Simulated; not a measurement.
**Mg3B7ClO13: B-11 NMR of the central transition**

Cell: a computed structure from the Materials Project (it need not be an observed phase), taken as it stands.

Space group F-43c (No. 219); a = 12.0274 Å.

```
site  Wyckoff  site symmetry       x       y       z
  Mg      24d           -4..  0.7500  0.5000  0.5000
  B7      24c           -4..  0.0000  0.7500  0.2500
  B8      32e            .3.  0.8304  0.3304  0.6696
  Cl       8a            23.  0.5000  0.5000  0.5000
 O23      96h              1  0.2698  0.4308  0.6519
 O38       8b            23.  0.2500  0.7500  0.2500
```

One atom of each set is listed; the run and its k-mesh use a cell of 48 atoms with edges of 8.50, 8.50, 8.50 Å.

The numbers come from a DFT calculation (r2SCAN, plane waves and PAW, scalar-relativistic, 500 eV cutoff, Γ-centred 4×4×4 k-points, Fermi–Dirac smearing 0.02 eV).

B-11 has I = 3/2 and Q = 40.59 mb (Pyykkö 2018); at 23.5 T its Larmor frequency is ν₀ = 321.1 MHz. Only the quadrupole interaction is simulated: positions count from each site's isotropic chemical shift, and J coupling is left out, as are shift anisotropy and dipolar coupling, which fast spinning averages.

Simulated pattern of one B site (fast magic-angle spinning, Gaussian broadening 0.01 kHz):

| offset (kHz) | height |
| --- | --- |
| -0.3810 | 0 |
| -0.3720 | 0 |
| -0.3631 | 3 |
| -0.3541 | 4 |
| -0.3452 | 5 |
| -0.3362 | 4 |
| -0.3273 | 5 |
| -0.3183 | 5 |
| -0.3094 | 5 |
| -0.3004 | 5 |
| -0.2915 | 5 |
| -0.2825 | 5 |
| -0.2736 | 5 |
| -0.2646 | 5 |
| -0.2557 | 6 |
| -0.2467 | 6 |
| -0.2378 | 12 |
| -0.2288 | 66 |
| -0.2199 | 71 |
| -0.2109 | 49 |
| -0.2020 | 41 |
| -0.1930 | 37 |
| -0.1841 | 35 |
| -0.1751 | 33 |
| -0.1662 | 33 |
| -0.1573 | 32 |
| -0.1483 | 32 |
| -0.1394 | 32 |
| -0.1304 | 33 |
| -0.1215 | 34 |
| -0.1125 | 35 |
| -0.1036 | 37 |
| -0.0946 | 40 |
| -0.0857 | 44 |
| -0.0767 | 50 |
| -0.0678 | 64 |
| -0.0588 | 100 |
| -0.0499 | 66 |
| -0.0409 | 3 |
| -0.0320 | 0 |

(1) Which |C_Q| and η does the pattern imply?

Results:

(1) The pattern spans 0.313 kHz before broadening and its centre of gravity is at -0.146 kHz, which fixes P_Q; the places of the horns and steps fix η. That gives P_Q = 1.37 MHz, |C_Q| = 1.37 MHz and η = 0.00, the values that the calculation gives site B8 (4 O at 1.43–1.68 Å). The other sites have |C_Q| = 0.058 MHz. The sign of C_Q can't be read from the pattern.

An axis of threefold or higher order runs through B8, so V_zz lies along it and η is zero.

The run behind this (48 atoms in its input) needed 2.6 min of wall time on one thread of Intel Xeon Platinum 8259CL (Skylake/Cascade Lake). Command: `dft run input.yaml --threads 1 --pin off --max-ram 2560MiB --backend cpu --events-out ev --progress --plain --runs-dir out`. The host was shared, and the program was a development build.
